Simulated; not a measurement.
Every step of a relaxation of NbMoW

DFT, LDA, PAW with the program's default frozen-core files, scalar-relativistic; a Γ-centred 14×14×14 k mesh, Fermi–Dirac smearing of 0.05 eV, no spin polarisation. The run relaxes shape and atoms at held volume.

Command: `dft run input.yaml --threads 1 --pin off --max-ram 3072MiB --backend cpu --events-out ev --progress --plain --runs-dir out` It took 5.7 min on 1 thread of AMD EPYC 7R43 64-Core Processor (Zen 3), on a shared host, peak memory 0.76 GiB.

PAW: frozen-core files, cutoff 420 eV; forces are relaxed below 0.01 eV/Å.

Each step lists its free energy a cell above the last geometry, the pressure, the cell vectors (Å), and Cartesian positions (Å) with forces (eV/Å).

The first step:

```
step 1  dF = 14.65 meV  P = 39.7 GPa
  cell 0.0000 2.1533 6.4492  1.5197 0.0000 6.4492  1.5197 2.1533 0.0000
  Nb 1.5197 2.1533 4.3039   0.0000 0.0000 0.1288
  Mo 1.5197 2.1533 0.0419   0.0000 0.0000 -0.7693
  W 1.5197 2.1533 8.5525   0.0000 0.0000 0.6406
```

Spin–orbit coupling is left out, which matters for the heavy atoms. The PAW files were made under PBE.

Task: Where does the relaxation end, and by which steps?

Result: After 7 geometries, with conventional a, b, c = 3.037, 4.309, 12.901 Å, at 14.069 Å³/atom and 39.1 GPa in space group Fmm2, with a shortest distance of 2.593 Å. The further steps:
```
step 2  dF = 16.89 meV  P = 38.8 GPa  (not accepted)
  cell 0.0000 2.1623 6.4448  1.5143 0.0000 6.4448  1.5143 2.1623 0.0000
  Nb 1.5143 2.1623 4.3111   0.0000 0.0000 -0.1313
  Mo 1.5143 2.1623 -0.0050   0.0000 0.0000 0.7730
  W 1.5143 2.1623 8.5837   0.0000 0.0000 -0.6417
step 3  dF = 0.18 meV  P = 39.1 GPa
  cell 0.0000 2.1540 6.4435  1.5205 0.0000 6.4435  1.5205 2.1540 0.0000
  Nb 1.5205 2.1540 4.3051   0.0000 0.0000 0.0026
  Mo 1.5205 2.1540 0.0185   0.0000 0.0000 0.0207
  W 1.5205 2.1540 8.5633   0.0000 0.0000 -0.0233
step 4  dF = 0.16 meV  P = 39.1 GPa
  cell 0.0000 2.1542 6.4438  1.5203 0.0000 6.4438  1.5203 2.1542 0.0000
  Nb 1.5203 2.1542 4.3062   0.0000 0.0000 -0.0228
  Mo 1.5203 2.1542 0.0183   0.0000 0.0000 0.0259
  W 1.5203 2.1542 8.5631   0.0000 0.0000 -0.0030
step 5  dF = 0.46 meV  P = 39.1 GPa  (not accepted)
  cell 0.0000 2.1576 6.4565  1.5149 0.0000 6.4565  1.5149 2.1576 0.0000
  Nb 1.5149 2.1576 4.3129   0.0000 0.0000 0.0294
  Mo 1.5149 2.1576 0.0193   0.0000 0.0000 -0.0014
  W 1.5149 2.1576 8.5807   0.0000 0.0000 -0.0283
step 6  dF = 0.01 meV  P = 39.1 GPa
  cell 0.0000 2.1542 6.4520  1.5184 0.0000 6.4520  1.5184 2.1542 0.0000
  Nb 1.5184 2.1542 4.3109   0.0000 0.0000 -0.0009
  Mo 1.5184 2.1542 0.0192   0.0000 0.0000 0.0019
  W 1.5184 2.1542 8.5739   0.0000 0.0000 -0.0010
step 7  dF = 0.00 meV  P = 39.1 GPa
  cell 0.0000 2.1546 6.4507  1.5184 0.0000 6.4507  1.5184 2.1546 0.0000
  Nb 1.5184 2.1546 4.3099   0.0000 0.0000 0.0013
  Mo 1.5184 2.1546 0.0192   0.0000 0.0000 0.0009
  W 1.5184 2.1546 8.5722   0.0000 0.0000 -0.0021
step 8  dF = 0.00 meV  P = 39.1 GPa  (same geometry on a basis chosen anew; earlier energies don't compare to the last digit)
  cell 0.0000 2.1546 6.4507  1.5184 0.0000 6.4507  1.5184 2.1546 0.0000
  Nb 1.5184 2.1546 4.3099   0.0000 0.0000 0.0013
  Mo 1.5184 2.1546 0.0192   0.0000 0.0000 0.0009
  W 1.5184 2.1546 8.5722   0.0000 0.0000 -0.0021
```
